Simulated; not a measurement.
# In2Pt: a trial structure relaxed

Aim: relax In2Pt from this start, structure reported for this formula (Fm-3m, No. 225), and see where it ends.

Computed with an electronic-structure code (DFT PBE, scalar-relativistic, plane waves, PAW, unless a step's input says otherwise).

### 1 The system as given

It takes space group Fm-3m (No. 225, cubic). The conventional cell has a = 6.364 Å, b = 6.364 Å, c = 6.364 Å, α = 90.00°, β = 90.00°, γ = 90.00°. Around In (site symmetry -43m) lie 4 Pt at 2.76 Å. Pt (site symmetry m-3m) has 8 In at 2.76 Å as nearest neighbours.

Structure file:

```
In Pt
1.0
     0.00000    3.18200    3.18200
     3.18200    0.00000    3.18200
     3.18200    3.18200    0.00000
In Pt
2 1
Direct
  0.25000 0.25000 0.25000
  0.75000 0.75000 0.75000
  0.00000 0.00000 0.00000
```

### 2 A first look at the start

Input file input.yaml:

```yaml
crystal:
  lattice:
    - [0.0, 3.182, 3.182]
    - [3.182, 0.0, 3.182]
    - [3.182, 3.182, 0.0]
  atoms:
    - { symbol: In, position: [0.25, 0.25, 0.25] }
    - { symbol: In, position: [0.75, 0.75, 0.75] }
    - { symbol: Pt, position: [0.0, 0.0, 0.0] }
basis:
  ecutwfc: 420
kpoints:
  mp_grid: { grid: [6, 6, 6] }
hamiltonian:
  xc: pbe
scf:
  occupations: { method: gaussian, width: 0.1 }
  lower_state_search: "off"
output:
  forces: true
  stress: true
  eigenvalues: true
```

Run with:

```bash
$ dft run input.yaml --threads 1 --pin off --max-ram 2560MiB --backend cpu --events-out ev --progress --plain --runs-dir out
```

What it wrote, shortened:

```text
[...]
SCF converged after 6 iterations
Free energy (F): -23720.063604 eV
[...]
E sigma→0 (E₀):  -23720.060639 eV
Entropy (-TS):   -0.005930 eV (-1.977 meV/atom)
Fermi energy:    13.615215 eV
[...]
--- Forces (eV/Å), atoms counted from 1 ---
  atom   1  In     0.00000000    -0.00000000     0.00000000
  atom   2  In     0.00000000    -0.00000000    -0.00000000
  atom   3  Pt    -0.00000000     0.00000000     0.00000000
[...]
--- Stress (GPa, compression-positive) ---
        5.698780       0.000000      -0.000000
        0.000000       5.698780       0.000000
        0.000000       0.000000       5.698780
  P = ⅓ Tr σ = 5.6988 GPa (56.988 kbar)
--- Band table (eV; the first three rows and the last of 16) ---
  k-point 0: bands = ["-84.6905", "-38.9430", "-38.9430", "-38.9430", "-1.1337", "-1.1337", "-0.9444", "-0.9444", "-0.9444", "-0.6199", "-0.6199", "-0.6199", "-0.3860", "-0.3860", "3.6899", "9.3937", "9.3937", "9.3937", "10.7622", "10.7622", "14.7062", "18.0962", "18.0962", "18.0962", [...]
[...]
```

Wall time 2.7 s (1 thread of Intel Xeon Platinum 8488C (Sapphire Rapids), shared host); peak memory 0.38 GiB.

The probe gives pressure 5.7 GPa, largest force 0.00 eV/Å, gap on this mesh none (metal). Stress or forces are large, so a loose relaxation on a coarse mesh comes first.

### 3 A loose first relaxation

input.yaml, as its differences from that of step 2:

```diff
@@ -22 +22,6 @@
   eigenvalues: true
+relax:
+  adjacent_minimum: "off"
+  f_tol: 0.04
+  max_steps: 70
+  cell: { stress_tol: 0.4 }
```

Run with:

```bash
$ dft run input.yaml --threads 1 --pin off --max-ram 2560MiB --backend cpu --events-out ev --progress --plain --runs-dir out
```

What it wrote:

```text
Warning: RAYON_NUM_THREADS=1 ignored (pool sized by the plan → 1); use --threads N
Engine: dft, x86_64-unknown-linux-gnu
Pseudopotentials: kind: paw
Pseudopotential: In, paw, valence charge 13, recommended cutoff 420 eV (normal), In.paw
Pseudopotential: Pt, paw, valence charge 18, recommended cutoff 420 eV (normal), Pt.paw
Functional definition: PBE
  parameter kappa = 0.804
  parameter beta = 0.06672455060314922
  exchange = pbe_x(kappa = kappa, mu = beta*pi^2/3)
  correlation = pbe_c(beta = beta)
Crystal: 3 atoms, lattice volume = 64.436 Å³
Basis set: ecut = 420 eV, 1243 PW (Γ), exchange–correlation on 64×64×64 points (8 copies of the dense FFT grid, shifted against one another)
Bands: 27, of which v1, the nominal top of the filled ones, is band 22 counted from 1 (21 counted from 0)
Symmetry: 48 space group operations
Space group: Fm-3m (ITA 225), of the structure as read, at distance tolerance 4.0e-5 Å
k-points: 16 of 216
Non-local potential: In, projectors of the file, l = 0: 2, l = 1: 2, l = 2: 2, l = 3: 2
Non-local potential: Pt, projectors of the file, l = 0: 3, l = 1: 2, l = 2: 2, l = 3: 1
PAW form: soft (Blöchl's): semilocal exchange-correlation on the pseudo side does not see the compensation charge
PAW one-centre angular grid: In, 590 points (default); XC on 64 Gauss nodes
PAW one-centre angular grid: Pt, 590 points (default); XC on 64 Gauss nodes
Initial density: superposition of atomic densities (neutral atoms: chi_scale 0, normalization atom), corrected by the library's trained network
Initial wavefunctions: pseudopotential atomic-orbital guess
Functional: x = pbe(κ = 0.804, μ = 0.2195149727645171), c = pbe(β = 0.06672455060314922)
SCF iter   1: F=—  HF=-23720.062983 eV  |F-HF|=—  |Δ(HF+E_count)|=         —  Δρ=9.93e-4  dr2=2.85e-4  ethr=1.77e-3  ⟨swp⟩=5.9  Hψ=1770  notcnv=0
preconditioner: auto → LDOS  [metal: Δε(μ)=0.063 eV  Ē_g=14.140 eV  σ=0.100 eV  W_gap=0.32  n_scr=14 (ndim 8)  ℏωp=27.8 eV  f_vac=0.035  D(μ)=1.19/eV (n_scr^D=8)  β→1.0]
SCF iter   2: F=—  HF=-23720.063612 eV  |F-HF|=—  |Δ(HF+E_count)|=   6.29e-4  Δρ=4.07e-4  dr2=1.19e-4  ethr=6.47e-7  ⟨swp⟩=2.9  Hψ=972  notcnv=0
SCF iter   3: F=—  HF=-23720.063596 eV  |F-HF|=—  |Δ(HF+E_count)|=   1.63e-5  Δρ=1.42e-4  dr2=1.31e-5  ethr=2.71e-7  ⟨swp⟩=2.0  Hψ=757  notcnv=0
SCF iter   4: F=—  HF=-23720.063604 eV  |F-HF|=—  |Δ(HF+E_count)|=   8.32e-6  Δρ=4.34e-5  dr2=1.35e-6  ethr=2.97e-8  ⟨swp⟩=2.0  Hψ=488  notcnv=0
iter 5 did not close the SCF: its close was put off for the readings that it lacked (scf_convergence_deferred on its scf_iter line)
SCF iter   5: F=-23720.063604 eV  HF=-23720.063604 eV  |F-HF|=3.38e-8  |Δ(HF+E_count)|=   2.18e-7  Δρ=8.23e-6  dr2=4.11e-8  ethr=3.07e-9  ⟨swp⟩=2.8  Hψ=727  notcnv=0
SCF iter   6: F=-23720.063604 eV  HF=-23720.063604 eV  |F-HF|=1.49e-10  |Δ(HF+E_count)|=   8.11e-9  Δρ=9.45e-7  dr2=5.04e-10  ethr=9.35e-11  ⟨swp⟩=3.9  Hψ=1646  notcnv=0
SCF 1 converged in 6 iterations: F = -23720.063604 eV  dr2 = 5.04e-10
relax step   1: F+E_penalty+E_count = -23720.06360426 eV  Δ(F+E_penalty+E_count) = +0.000e0 eV  max|allowed force component| = 1.388e-17 eV/Å  Δτ_max = 0.0000 Å  P = +5.699 GPa  Ω = 64.436 Å³  (6 SCF iters, dr2 threshold 1.00e-7 eV, accepted)
Crystal: 3 atoms, lattice volume = 73.328 Å³
Basis set: ecut = 420 eV, 1459 PW (Γ), exchange–correlation on 64×64×64 points (8 copies of the dense FFT grid, shifted against one another)
Initial density: handed on by an earlier stage of this run
Initial wavefunctions: those handed on with the density
iter 1 solved again at ethr=3.38e-4 eV; its pass at ethr=3.10e-3 eV (dr2=1.49e-1 eV) is discarded
SCF iter   1: F=—  HF=-23720.046448 eV  |F-HF|=—  |Δ(HF+E_count)|=         —  Δρ=1.12e-2  dr2=1.51e-1  ethr=3.38e-4  ⟨swp⟩=1.0  Hψ=2518  notcnv=0
preconditioner: auto → none  [insulator: Δε(μ)=0.349 eV  Ē_g=13.426 eV  σ=0.100 eV  W_gap=0.83  n_scr=14 (ndim 8)  ℏωp=26.0 eV  f_vac=0.054  D(μ)=0.72/eV (n_scr^D=0)  ε∞_Penn≈4.8]
SCF iter   2: F=—  HF=-23720.071248 eV  |F-HF|=—  |Δ(HF+E_count)|=   2.48e-2  Δρ=1.47e-2  dr2=2.72e-1  ethr=3.38e-4  ⟨swp⟩=2.0  Hψ=835  notcnv=0
SCF iter   3: F=—  HF=-23720.022771 eV  |F-HF|=—  |Δ(HF+E_count)|=   4.85e-2  Δρ=4.18e-3  dr2=1.40e-2  ethr=3.38e-4  ⟨swp⟩=2.0  Hψ=669  notcnv=0  defer=12
SCF iter   4: F=—  HF=-23720.021666 eV  |F-HF|=—  |Δ(HF+E_count)|=   1.10e-3  Δρ=4.04e-4  dr2=2.99e-4  ethr=3.19e-5  ⟨swp⟩=2.0  Hψ=502  notcnv=0  defer=12
SCF iter   5: F=—  HF=-23720.021603 eV  |F-HF|=—  |Δ(HF+E_count)|=   6.28e-5  Δρ=8.43e-5  dr2=3.84e-6  ethr=6.80e-7  ⟨swp⟩=2.4  Hψ=611  notcnv=0  defer=12
SCF iter   6: F=—  HF=-23720.021603 eV  |F-HF|=—  |Δ(HF+E_count)|=   1.55e-7  Δρ=2.76e-5  dr2=3.45e-7  ethr=6.82e-10  ⟨swp⟩=8.2  Hψ=2097  notcnv=0
SCF iter   7: F=-23720.021603 eV  HF=-23720.021603 eV  |F-HF|=2.51e-8  |Δ(HF+E_count)|=   4.93e-8  Δρ=6.09e-6  dr2=1.23e-8  ethr=6.82e-10  ⟨swp⟩=4.9  Hψ=1656  notcnv=0
SCF 2 converged in 7 iterations: F = -23720.021603 eV  dr2 = 1.23e-8
relax step   2: F+E_penalty+E_count = -23720.02160322 eV  Δ(F+E_penalty+E_count) = +4.200e-2 eV  max|allowed force component| = 1.295e-16 eV/Å  Δτ_max = 0.0000 Å  P = -5.549 GPa  Ω = 73.328 Å³  energy of the carried Pulay correction = -3.818e-3 eV  (7 SCF iters, dr2 threshold 3.00e-7 eV, rejected (line search))
Crystal: 3 atoms, lattice volume = 68.654 Å³
Basis set: ecut = 420 eV, 1363 PW (Γ), exchange–correlation on 64×64×64 points (8 copies of the dense FFT grid, shifted against one another)
iter 1 solved again at ethr=7.53e-5 eV; its pass at ethr=3.10e-3 eV (dr2=3.31e-2 eV) is discarded
SCF iter   1: F=—  HF=-23720.127299 eV  |F-HF|=—  |Δ(HF+E_count)|=         —  Δρ=5.66e-3  dr2=3.43e-2  ethr=7.53e-5  ⟨swp⟩=1.0  Hψ=2163  notcnv=0
preconditioner: auto → none  [insulator: Δε(μ)=0.183 eV  Ē_g=13.767 eV  σ=0.100 eV  W_gap=0.72  n_scr=14 (ndim 8)  ℏωp=26.9 eV  f_vac=0.037  D(μ)=0.73/eV (n_scr^D=0)  ε∞_Penn≈4.8]
SCF iter   2: F=—  HF=-23720.131621 eV  |F-HF|=—  |Δ(HF+E_count)|=   4.32e-3  Δρ=6.67e-3  dr2=5.11e-2  ethr=7.53e-5  ⟨swp⟩=2.0  Hψ=834  notcnv=0
SCF iter   3: F=—  HF=-23720.121422 eV  |F-HF|=—  |Δ(HF+E_count)|=   1.02e-2  Δρ=1.66e-3  dr2=1.70e-3  ethr=7.53e-5  ⟨swp⟩=1.9  Hψ=608  notcnv=0
SCF iter   4: F=—  HF=-23720.121327 eV  |F-HF|=—  |Δ(HF+E_count)|=   9.53e-5  Δρ=1.82e-4  dr2=3.75e-5  ethr=3.87e-6  ⟨swp⟩=2.0  Hψ=520  notcnv=0
SCF iter   5: F=—  HF=-23720.121323 eV  |F-HF|=—  |Δ(HF+E_count)|=   3.85e-6  Δρ=2.94e-5  dr2=7.41e-7  ethr=8.53e-8  ⟨swp⟩=2.2  Hψ=591  notcnv=0
SCF iter   6: F=—  HF=-23720.121317 eV  |F-HF|=—  |Δ(HF+E_count)|=   5.33e-6  Δρ=9.40e-6  dr2=2.12e-8  ethr=1.68e-9  ⟨swp⟩=2.1  Hψ=700  notcnv=0
SCF iter   7: F=—  HF=-23720.121317 eV  |F-HF|=—  |Δ(HF+E_count)|=   2.54e-8  Δρ=2.09e-6  dr2=2.56e-9  ethr=4.36e-12  ⟨swp⟩=7.4  Hψ=1887  notcnv=0
SCF iter   8: F=-23720.121317 eV  HF=-23720.121317 eV  |F-HF|=1.82e-11  |Δ(HF+E_count)|=  2.18e-11  Δρ=4.94e-7  dr2=6.79e-11  ethr=4.36e-12  ⟨swp⟩=4.0  Hψ=1311  notcnv=0
SCF 3 converged in 8 iterations: F = -23720.121317 eV  dr2 = 6.79e-11
relax step   3: F+E_penalty+E_count = -23720.12131735 eV  Δ(F+E_penalty+E_count) = -5.771e-2 eV  max|allowed force component| = 1.025e-16 eV/Å  Δτ_max = 0.0000 Å  P = -0.781 GPa  Ω = 68.654 Å³  energy of the carried Pulay correction = -1.875e-3 eV  (8 SCF iters, accepted)
Crystal: 3 atoms, lattice volume = 68.117 Å³
iter 1 solved again at ethr=8.04e-7 eV; its pass at ethr=3.10e-3 eV (dr2=3.54e-4 eV) is discarded
SCF iter   1: F=—  HF=-23720.123081 eV  |F-HF|=—  |Δ(HF+E_count)|=         —  Δρ=6.51e-4  dr2=4.49e-4  ethr=8.04e-7  ⟨swp⟩=2.0  Hψ=2096  notcnv=0
preconditioner: auto → none  [insulator: Δε(μ)=0.199 eV  Ē_g=13.813 eV  σ=0.100 eV  W_gap=0.75  n_scr=14 (ndim 8)  ℏωp=27.0 eV  f_vac=0.042  D(μ)=0.70/eV (n_scr^D=0)  ε∞_Penn≈4.8]
SCF iter   2: F=—  HF=-23720.123137 eV  |F-HF|=—  |Δ(HF+E_count)|=   5.63e-5  Δρ=7.69e-4  dr2=6.66e-4  ethr=8.04e-7  ⟨swp⟩=2.0  Hψ=764  notcnv=0
SCF iter   3: F=—  HF=-23720.123005 eV  |F-HF|=—  |Δ(HF+E_count)|=   1.32e-4  Δρ=1.92e-4  dr2=2.03e-5  ethr=8.04e-7  ⟨swp⟩=2.0  Hψ=526  notcnv=0
SCF iter   4: F=—  HF=-23720.123005 eV  |F-HF|=—  |Δ(HF+E_count)|=   2.63e-7  Δρ=7.87e-6  dr2=3.97e-8  ethr=6.82e-10  ⟨swp⟩=4.8  Hψ=2065  notcnv=0
SCF iter   5: F=-23720.123005 eV  HF=-23720.123005 eV  |F-HF|=1.59e-9  |Δ(HF+E_count)|=   1.26e-8  Δρ=1.82e-6  dr2=1.43e-9  ethr=9.01e-11  ⟨swp⟩=2.0  Hψ=1372  notcnv=0
SCF 4 converged in 5 iterations: F = -23720.123005 eV  dr2 = 1.43e-9
relax step   4: F+E_penalty+E_count = -23720.12300526 eV  Δ(F+E_penalty+E_count) = -1.688e-3 eV  max|allowed force component| = 1.419e-16 eV/Å  Δτ_max = 0.0000 Å  P = -0.081 GPa  Ω = 68.117 Å³  energy of the carried Pulay correction = -1.642e-3 eV  (5 SCF iters, dr2 threshold 3.00e-7 eV, accepted)
Initial wavefunctions: pseudopotential atomic-orbital guess (no wavefunctions were taken with the density)
iter 1 solved again at ethr=1.63e-8 eV; its pass at ethr=3.10e-3 eV (dr2=7.16e-6 eV) is discarded
SCF iter   1: F=—  HF=-23720.124406 eV  |F-HF|=—  |Δ(HF+E_count)|=         —  Δρ=1.34e-4  dr2=1.87e-6  ethr=1.63e-8  ⟨swp⟩=4.0  Hψ=3044  notcnv=0
preconditioner: auto → none  [insulator: Δε(μ)=0.203 eV  Ē_g=13.813 eV  σ=0.100 eV  W_gap=0.75  n_scr=14 (ndim 8)  ℏωp=27.0 eV  f_vac=0.042  D(μ)=0.69/eV (n_scr^D=0)  ε∞_Penn≈4.8]
SCF iter   2: F=—  HF=-23720.124428 eV  |F-HF|=—  |Δ(HF+E_count)|=   2.18e-5  Δρ=6.09e-5  dr2=3.69e-7  ethr=4.25e-9  ⟨swp⟩=2.0  Hψ=592  notcnv=0
SCF iter   3: F=—  HF=-23720.124435 eV  |F-HF|=—  |Δ(HF+E_count)|=   6.97e-6  Δρ=1.66e-5  dr2=1.26e-7  ethr=8.38e-10  ⟨swp⟩=2.0  Hψ=556  notcnv=0
SCF iter   4: F=—  HF=-23720.124435 eV  |F-HF|=—  |Δ(HF+E_count)|=   3.82e-7  Δρ=1.12e-5  dr2=1.26e-7  ethr=2.86e-10  ⟨swp⟩=2.0  Hψ=767  notcnv=0
SCF iter   5: F=—  HF=-23720.124435 eV  |F-HF|=—  |Δ(HF+E_count)|=   7.79e-9  Δρ=3.70e-6  dr2=1.11e-8  ethr=2.86e-10  ⟨swp⟩=2.0  Hψ=470  notcnv=0
SCF iter   6: F=-23720.124435 eV  HF=-23720.124435 eV  |F-HF|=9.09e-11  |Δ(HF+E_count)|=   5.99e-9  Δρ=4.93e-7  dr2=1.47e-10  ethr=4.36e-12  ⟨swp⟩=3.0  Hψ=1466  notcnv=0
SCF 5 converged in 6 iterations: F = -23720.124435 eV  dr2 = 1.47e-10
relax step   5: F+E_penalty+E_count = -23720.12443500 eV  Δ(F+E_penalty+E_count) = -1.430e-3 eV  max|allowed force component| = 1.411e-16 eV/Å  Δτ_max = 0.0000 Å  P = -0.097 GPa  Ω = 68.117 Å³  stress off target by 9.74e-2 GPa  SCF on the basis re-selected at this cell (its energy is not comparable with the rows above)  (6 SCF iters)
basis re-selected at this cell: Δ(F+E_penalty+E_count) = -1.430e-3 eV, ΔP = -0.017 GPa vs the last step (what re-selecting the basis moved, of the pressure what is left beyond the Pulay correction that the steps carried, after the strain that the cell walked since its last selection, with what the two solves' SCF thresholds leave and, on support functions, any second-order correction that the steps lacked; it is no measure of the basis error at this ecutwfc). This SCF's stress stands 9.74e-2 GPa from its target on what of the cell is left free (relax.cell.stress_tol is 4.00e-1 GPa) and its largest allowed force component is 1.41e-16 eV/Å (relax.f_tol is 4.00e-2 eV/Å): within both
SCF converged after 6 iterations
Free energy (F): -23720.124435 eV
Harris-Foulkes:  -23720.124435 eV  (|F-HF|=9.09e-11)
Internal energy: -23720.120992 eV  (E = F + TS)
E sigma→0 (E₀):  -23720.122713 eV
Entropy (-TS):   -0.003443 eV (-1.148 meV/atom)
Fermi energy:    12.581924 eV
--- Per-component energies (eV) ---
  E_band       = -298.999021
  E_kinetic    = 1125.166575
  E_local      = -4457.069093  (includes V_loc(G=0)·N_el)
  E_nonlocal   = 933.754463
  E_hartree    = 1749.459704
  E_xc         = -693.035795
  E_vxc        = -502.381100  (∫ρ·V_xc dr)
  E_paw        = -17764.909727  (= ΣΔE_a)
  E_vpaw       = -897.388925  (= ΣTr[D̂ρ^β])
  E_aug_tail   = 0.000252  (compensation charges beyond the density's cutoff)
  E_ewald      = -4613.487370
  E_smearing   = -0.003443  (= −TS)
  E_closure    = 0.000000  (closes the sum)
  Σ components = -23720.124435   (vs F -23720.124435, Δ=0.00e0)
--- Forces (eV/Å), atoms counted from 1 ---
  atom   1  In     0.00000000     0.00000000    -0.00000000
  atom   2  In    -0.00000000    -0.00000000    -0.00000000
  atom   3  Pt    -0.00000000     0.00000000     0.00000000
  max |Σ_I F_I| component: 1.11e-16 eV/Å
--- Stress (GPa, compression-positive) ---
       -0.097371       0.000000      -0.000000
        0.000000      -0.097371       0.000000
        0.000000       0.000000      -0.097371
  P = ⅓ Tr σ = -0.0974 GPa (-0.974 kbar)
--- Band table (eV; the first three rows and the last of 16) ---
  k-point 0: bands = ["-85.5270", "-39.7687", "-39.7687", "-39.7687", "-2.0109", "-2.0109", "-1.8487", "-1.8487", "-1.8487", "-1.5704", "-1.5704", "-1.5704", "-1.3712", "-1.3712", "3.1239", "8.6811", "8.6811", "8.6811", "9.9507", "9.9507", "13.3774", "16.8923", "16.8923", "16.8923", "17.2362", "17.2362", "17.2362"]
  k-point 1: bands = ["-85.5270", "-39.7688", "-39.7687", "-39.7687", "-1.9694", "-1.9694", "-1.8465", "-1.8292", "-1.8292", "-1.5874", "-1.5874", "-1.5800", "-1.4170", "-1.4170", "3.4596", "8.2738", "8.8018", "8.8018", "9.8986", "9.8986", "13.0370", "14.6930", "15.7088", "15.7088", "17.4862", "17.7631", "17.7631"]
  k-point 2: bands = ["-85.5270", "-39.7690", "-39.7687", "-39.7687", "-1.8566", "-1.8566", "-1.8155", "-1.7763", "-1.7763", "-1.6354", "-1.6354", "-1.6288", "-1.5381", "-1.5381", "4.4051", "7.4302", "9.0069", "9.0069", "9.8846", "9.8846", "10.7863", "14.5879", "14.5879", "15.1411", "16.5475", "17.4502", "17.4502"]
  k-point 15: bands = ["-85.5269", "-39.7691", "-39.7689", "-39.7687", "-1.9052", "-1.8795", "-1.8370", "-1.7439", "-1.6994", "-1.6870", "-1.6703", "-1.6039", "-1.5778", "-1.4645", "6.9146", "7.2109", "7.7782", "9.1159", "9.7616", "9.9881", "10.0312", "10.6354", "11.6379", "15.5983", "17.4516", "18.9571", "20.6678"]
--- Relaxed structure (4 steps of the walk, 3 accepted, 1 SCFs on fresh bases) ---
  F+E_penalty+E_count = -23720.12443500 eV   max|allowed force component| = 1.411e-16 eV/Å   (the final SCF, on the basis selected at the relaxed cell)
  cell:  # Å, volume = 68.1169 Å³
    - [7.284789703280415e-34, 3.241466667621702, 3.241466667621702]
    - [3.241466667621702, -2.2929174148030154e-34, 3.241466667621702]
    - [3.241466667621702, 3.241466667621702, 7.539558304925194e-34]
  atoms:
    - { symbol: In, position: [0.25, 0.25, 0.25] }
    - { symbol: In, position: [0.75, 0.75, 0.75] }
    - { symbol: Pt, position: [-4.922480079894266e-35, 4.2194328265635817e-35, 1.5809532933958804e-35] }
```

Run time: 9.9 s. Hardware: 1 thread of Intel Xeon Platinum 8488C (Sapphire Rapids), shared host; peak memory 0.39 GiB.

The steps of the relaxation:

```
step  E - E(step 1) (eV/cell)  largest force component (eV/Å)  pressure (GPa)  volume (Å³)
   1                   0.0000                          0.0000            5.70        64.44
   2                   0.0420                          0.0000           -5.55        73.33
   3                  -0.0577                          0.0000           -0.78        68.65
   4                  -0.0594                          0.0000           -0.08        68.12
   5                  -0.0608                          0.0000           -0.10        68.12
```

Step 1 is the start. Step 5 repeats the geometry before it on a plane-wave basis chosen anew for that cell, so its energy need not be comparable with the rows above. Step 2 was tried and not accepted.

Lengths and angles in the start's conventional setting:

|  | before | after | change |
| --- | --- | --- | --- |
| a (Å) | 6.364 | 6.483 | +1.9 % |
| b (Å) | 6.364 | 6.483 | +1.9 % |
| c (Å) | 6.364 | 6.483 | +1.9 % |
| volume (Å³/atom) | 21.48 | 22.71 | +5.7 % |
| shortest distance (Å) | 2.756 | 2.807 | +1.9 % |
| space group (0.01 Å) | Fm-3m | Fm-3m | same |

Forces and stress were held to the start's 48 operations: a distortion of lower symmetry was not tested.

(Continued in part 2 of 2.)
